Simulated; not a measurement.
**SrGaSiH: stress in a strained cell**

Aim: deform SrGaSiH (zz strain of +2 %) and compute stress, forces and field gradients with LAPW, PAW and all-electron datasets made for the crystal.

Method: DFT PBEsol, scalar-relativistic.

### Step 1. Starting point

It takes space group P3m1 (No. 156, trigonal). The conventional cell has a = 4.188 Å, b = 4.188 Å, c = 5.002 Å, α = 90.00°, β = 90.00°, γ = 120.00°. Sr (site symmetry 3m) has 3 H at 2.47 Å in its first shell of neighbours. Ga (site symmetry 3m) is surrounded by 1 H at 1.77 Å and 3 Si at 2.47 Å. Si (site symmetry 3m) has 3 Ga at 2.47 Å in its first shell of neighbours. H (site symmetry 3m) is surrounded by 1 Ga at 1.77 Å and 3 Sr at 2.47 Å.

Coordinates:

```cif
data_structure
_symmetry_space_group_name_H-M 'P 1'
_symmetry_Int_Tables_number 1
_cell_length_a 4.1881
_cell_length_b 4.1881
_cell_length_c 5.0025
_cell_angle_alpha 90.000
_cell_angle_beta 90.000
_cell_angle_gamma 120.000
_cell_volume 75.99
loop_
_atom_site_label
_atom_site_type_symbol
_atom_site_fract_x
_atom_site_fract_y
_atom_site_fract_z
_atom_site_occupancy
Sr1 Sr 0.00000 0.00000 0.00000 1
Ga1 Ga 0.66667 0.33333 0.54940 1
Si1 Si 0.33333 0.66667 0.44440 1
H1 H 0.66667 0.33333 0.90310 1
```

Atoms are numbered in the order of the input: Sr1, Ga2, Si3, H4.

### Step 2. The deformed structure

Space group P3m1 before, P3m1 after.

### Step 3. LAPW, all electrons

input.yaml

```yaml
crystal:
  lattice:
    - [4.1880995698, 0.0, 0.0]
    - [-2.0940497849, 3.627000621, 0.0]
    - [0.0, 0.0, 5.10255]
  atoms:
    - { symbol: Sr, position: [0.0, 0.0, 0.0] }
    - { symbol: Ga, position: [0.6666666667, 0.3333333333, 0.5494] }
    - { symbol: Si, position: [0.3333333333, 0.6666666667, 0.4444] }
    - { symbol: H, position: [0.6666666667, 0.3333333333, 0.9031] }
kpoints:
  mp_grid: { grid: [7, 7, 5] }
  band_path:
    path:
      - [0.0, 0.0, 0.0]
      - [0.5, 0.0, 0.0]
      - [0.3333333333, 0.3333333333, 0.0]
      - [0.0, 0.0, 0.0]
      - [0.0, 0.0, 0.5]
      - [0.5, 0.0, 0.5]
      - [0.3333333333, 0.3333333333, 0.5]
      - [0.0, 0.0, 0.5]
      - [0.5, 0.0, 0.5]
    npoints: 5
scf:
  occupations: { method: fermi_dirac, width: 0.02 }
hamiltonian:
  xc: pbesol
  pseudopotentials: { kind: all_electron, lapw: { basis_error: 0.0005 } }
output:
  forces: true
  stress: true
  eigenvalues: true
```

Started as:

```sh
$ dft run input.yaml --threads 1 --pin off --max-ram 4096MiB --backend cpu --events-out ev --progress --plain --runs-dir out
```

The program printed (excerpt; [...] marks lines left out):

```text
[...]
Pseudopotentials: kind: all_electron
Pseudopotential: Sr, LAPW, valence charge 28, Koelling and Harmon's equation, gaussian nucleus
Pseudopotential: Ga, LAPW, valence charge 21, Koelling and Harmon's equation, gaussian nucleus
Pseudopotential: Si, LAPW, valence charge 12, Koelling and Harmon's equation, gaussian nucleus
Pseudopotential: H, LAPW, valence charge 1, Koelling and Harmon's equation, gaussian nucleus
Functional definition: PBEsol
[...]
Crystal: 4 atoms, lattice volume = 77.509 Å³
Basis set: ecut = 367.570143196287 eV, 1263 PW (Γ), exchange–correlation at level 2
Bands: 38, of which v1, the nominal top of the filled ones, is band 31 counted from 1 (30 counted from 0)
Symmetry: 6 space group operations
Space group: P3m1 (ITA 156), of the structure as read, at distance tolerance 4.3e-5 Å
k-points: 32 of 245 (time reversal used)
[...]
SCF iter   1: F=—  HF=-147223.047302 eV  |F-HF|=—  |Δ(HF+E_count)|=         —  Δρ=3.51e-2  dr2=1.20e0  ethr=1.93e-3  ⟨swp⟩=2.0  Hψ=7898  notcnv=0
[...]
the basis was enlarged: its passes take 252.0 KiB over the memory plan, 1 of 1 planned eigensolver slots
[...]
SCF iter   9: F=-147222.554931 eV  HF=-147222.554931 eV  |F-HF|=1.63e-9  |Δ(HF+E_count)|=   3.88e-8  Δρ=3.76e-6  dr2=1.46e-8  ethr=2.50e-10  ⟨swp⟩=3.0  Hψ=3427  notcnv=0
[...]
NSCF: frozen V_eff on 41 k-points
SCF converged after 9 iterations
Free energy (F): -147222.554931 eV
[...]
E sigma→0 (E₀):  -147222.554931 eV
Fermi energy:    9.193535 eV
[...]
--- Forces (eV/Å), atoms counted from 1 ---
  atom   1  Sr     0.00000000    -0.00000000    -0.03154436
  atom   2  Ga     0.00000000    -0.00000000     0.08119172
  atom   3  Si    -0.00000000     0.00000000     0.06214506
  atom   4  H     -0.00000000     0.00000000    -0.11179678
[...]
--- Stress (GPa, compression-positive) ---
       -2.614680      -0.000000       0.000000
       -0.000000      -2.614680      -0.000000
        0.000000      -0.000000      -3.848269
  P = ⅓ Tr σ = -3.0259 GPa (-30.259 kbar)
--- Band table (eV; the first three rows and the last of 32) ---
[...]
```

It took 34 s on 1 thread of Intel Xeon 6975P-C (Granite Rapids), shared host; peak memory 0.51 GiB.

This run gives: pressure -3.03 GPa; gap 0.47 eV, indirect from A to M; largest force 0.112 eV/Å.

### Step 4. PAW on the default files

input.yaml

```yaml
crystal:
  lattice:
    - [4.1880995698, 0.0, 0.0]
    - [-2.0940497849, 3.627000621, 0.0]
    - [0.0, 0.0, 5.10255]
  atoms:
    - { symbol: Sr, position: [0.0, 0.0, 0.0] }
    - { symbol: Ga, position: [0.6666666667, 0.3333333333, 0.5494] }
    - { symbol: Si, position: [0.3333333333, 0.6666666667, 0.4444] }
    - { symbol: H, position: [0.6666666667, 0.3333333333, 0.9031] }
kpoints:
  mp_grid: { grid: [7, 7, 5] }
scf:
  occupations: { method: fermi_dirac, width: 0.02 }
hamiltonian:
  xc: pbesol
  pseudopotentials: { kind: paw }
output:
  forces: true
  stress: true
  eigenvalues: true
  efg: { contact_densities: true }
```

Started as:

```sh
$ dft run input.yaml --threads 1 --pin off --max-ram 4096MiB --backend cpu --events-out ev --progress --plain --runs-dir out
```

The program printed (excerpt; [...] marks lines left out):

```text
Sr: output.efg is read without spin–orbit coupling, which moves field gradients at and beside such atoms by some per cent and up to a factor of two; PAW files take it under magnetization.noncollinear and magnetization.spin_orbit
[...]
Pseudopotentials: kind: paw
Pseudopotential: Sr, paw, valence charge 10, recommended cutoff 420 eV (normal)
Pseudopotential: Ga, paw, valence charge 13, recommended cutoff 420 eV (normal)
Pseudopotential: Si, paw, valence charge 4, recommended cutoff 420 eV (normal)
Pseudopotential: H, paw, valence charge 1, recommended cutoff 420 eV (normal)
Functional definition: PBEsol
[...]
Crystal: 4 atoms, lattice volume = 77.509 Å³
Basis set: ecut = 420 eV, 1487 PW (Γ), exchange–correlation on 60×60×72 points (8 copies of the dense FFT grid, shifted against one another)
[...]
  P = ⅓ Tr σ = -3.0177 GPa (-30.177 kbar)
--- PAW observables at the nuclei: V_zz in 10²¹ V/m², potentials from the cell's mean, atoms counted from 1 ---
  atom   1  Sr V_zz =    +3.392035   η = 0.0000   by run symmetry: allowed
            electrostatic potential = -5507.995358 V   contact ρ = 400382.182210 e/Å³
  atom   2  Ga V_zz =    +6.892125   η = 0.0000   by run symmetry: allowed
            electrostatic potential = -4130.394297 V   contact ρ = 187049.853491 e/Å³
  atom   3  Si V_zz =    -2.311098   η = 0.0000   by run symmetry: allowed
            electrostatic potential = -1360.080498 V   contact ρ = 12762.737522 e/Å³
  atom   4  H  V_zz =    +0.208198   η = 0.0000   by run symmetry: allowed
            electrostatic potential = -42.613306 V   contact ρ = 2.685664 e/Å³
--- Band table (eV; the first three rows and the last of 32) ---
  k-point 0: bands = ["-27.6407", "-9.7734", "-9.5906", "-9.5906", "-7.2451", "-7.1831", "-7.1831", "-7.1467", "-7.1467", "-2.4270", "3.0816", "5.7081", "7.0235", "7.0235", "8.5175", "10.7642", "10.7642", "11.7253"]
[...]
```

Run time: 4.4 s. Hardware: 1 thread of Intel Xeon 6975P-C (Granite Rapids), shared host; peak memory 0.48 GiB.

Result: pressure -3.02 GPa; gap on the k mesh 0.74 eV (an odd mesh misses the zone boundary); largest force 0.111 eV/Å; Vzz Sr1 3.39 (η = 0.00), Ga2 6.89 (η = 0.00), Si3 -2.31 (η = 0.00), H4 0.21 (η = 0.00) (10²¹ V/m²).

### Step 5. Datasets made for this crystal

Changes to input.yaml since step 4:

```diff
@@ -16,3 +16,3 @@
   xc: pbesol
-  pseudopotentials: { kind: paw }
+  pseudopotentials: { kind: all_electron, datasets: crystal }
 output:
```

Started as:

```sh
$ dft run input.yaml --threads 1 --pin off --max-ram 4096MiB --backend cpu --events-out ev --progress --plain --runs-dir out
```

The program printed (excerpt; [...] marks lines left out):

```text
[...]
Sr: output.efg is read without spin–orbit coupling, which moves field gradients at and beside such atoms by some per cent and up to a factor of two; PAW files take it under magnetization.noncollinear and magnetization.spin_orbit
[...]
Pseudopotentials: kind: all_electron
Pseudopotential: Sr, paw, valence charge 10, recommended cutoff 320 eV (normal), Koelling and Harmon's equation, gaussian nucleus
Pseudopotential: Ga, paw, valence charge 13, recommended cutoff 320 eV (normal), Koelling and Harmon's equation, gaussian nucleus
Pseudopotential: Si, paw, valence charge 4, recommended cutoff 320 eV (normal), Koelling and Harmon's equation, gaussian nucleus
Pseudopotential: H, paw, valence charge 1, recommended cutoff 320 eV (normal), Koelling and Harmon's equation, gaussian nucleus
Functional definition: PBEsol
[...]
Crystal: 4 atoms, lattice volume = 77.509 Å³
[...]
  P = ⅓ Tr σ = -3.0259 GPa (-30.259 kbar)
--- PAW observables at the nuclei: V_zz in 10²¹ V/m², potentials from the cell's mean, atoms counted from 1 ---
  atom   1  Sr V_zz =    +3.354795   η = 0.0000   by run symmetry: allowed
            electrostatic potential = -5506.120489 V   contact ρ = 400448.536554 e/Å³
  atom   2  Ga V_zz =    +6.908802   η = 0.0000   by run symmetry: allowed
            electrostatic potential = -4128.773855 V   contact ρ = 187117.875410 e/Å³
  atom   3  Si V_zz =    -2.357380   η = 0.0000   by run symmetry: allowed
            electrostatic potential = -1358.582602 V   contact ρ = 12771.632216 e/Å³
  atom   4  H  V_zz =    +0.209474   η = 0.0000   by run symmetry: allowed
            electrostatic potential = -42.631328 V   contact ρ = 2.690115 e/Å³
--- Band table (eV; the first three rows and the last of 32) ---
  k-point 0: bands = ["-26.1844", "-8.3174", "-8.1347", "-8.1347", "-5.7754", "-5.7164", "-5.7164", "-5.6792", "-5.6792", "-0.9709", "4.5370", "7.1631", "8.4791", "8.4791", "9.9762", "12.2212"]
[...]
```

Run time: 10 s. Hardware: 1 thread of Intel Xeon 6975P-C (Granite Rapids), shared host; peak memory 0.74 GiB.

Result: pressure -3.03 GPa; gap on the k mesh 0.74 eV (an odd mesh misses the zone boundary); largest force 0.112 eV/Å; Vzz Sr1 3.35 (η = 0.00), Ga2 6.91 (η = 0.00), Si3 -2.36 (η = 0.00), H4 0.21 (η = 0.00) (10²¹ V/m²).

### Step 6. Side by side

Stress (GPa, compression positive):

```
          method     xx     yy     zz    yz    xz    xy
            LAPW  -2.61  -2.61  -3.85  0.00  0.00  0.00
             PAW  -2.61  -2.61  -3.84  0.00  0.00  0.00
crystal datasets  -2.61  -2.61  -3.85  0.00  0.00  0.00
```

Forces (eV/Å):

```
atom  LAPW x  LAPW y  LAPW z  PAW x  PAW y   PAW z  crystal datasets x  crystal datasets y  crystal datasets z
 Sr1   0.000   0.000  -0.032  0.000  0.000  -0.033               0.000               0.000              -0.032
 Ga2   0.000   0.000   0.081  0.000  0.000   0.081               0.000               0.000               0.081
 Si3   0.000   0.000   0.062  0.000  0.000   0.063               0.000               0.000               0.062
  H4   0.000   0.000  -0.112  0.000  0.000  -0.111               0.000               0.000              -0.112
```

| method | pressure (GPa) | gap on the k mesh (eV) | largest force (eV/Å) | Vzz Sr1 (10²¹ V/m²) | Vzz Ga2 (10²¹ V/m²) | Vzz Si3 (10²¹ V/m²) | SCF cycles, by the record's count |
| --- | --- | --- | --- | --- | --- | --- | --- |
| LAPW | -3.03 | 0.74 | 0.112 | – | – | – | 9 |
| PAW | -3.02 | 0.74 | 0.111 | 3.39 | 6.89 | -2.31 | 7 |
| crystal datasets | -3.03 | 0.74 | 0.112 | 3.35 | 6.91 | -2.36 | 8 |

### Step 7. Outcome

```
                                 quantity                                              value
                                 pressure  LAPW -3.03, PAW -3.02, crystal datasets -3.03 GPa
largest shear or deviatoric stress (LAPW)                                           0.82 GPa
```

**Reading.** The largest part of the stress beyond the pressure is 0.82 GPa in size, in the zz component; the atoms are carried along and not relaxed. No run of the undeformed cell stands beside it, so pressure and stress hold what the given cell had before the change, as far as its symmetry allows. PAW: stress within 0.01 GPa of LAPW, forces within 2 meV/Å. Crystal datasets: stress within 0.01 GPa of LAPW, forces within 1 meV/Å.
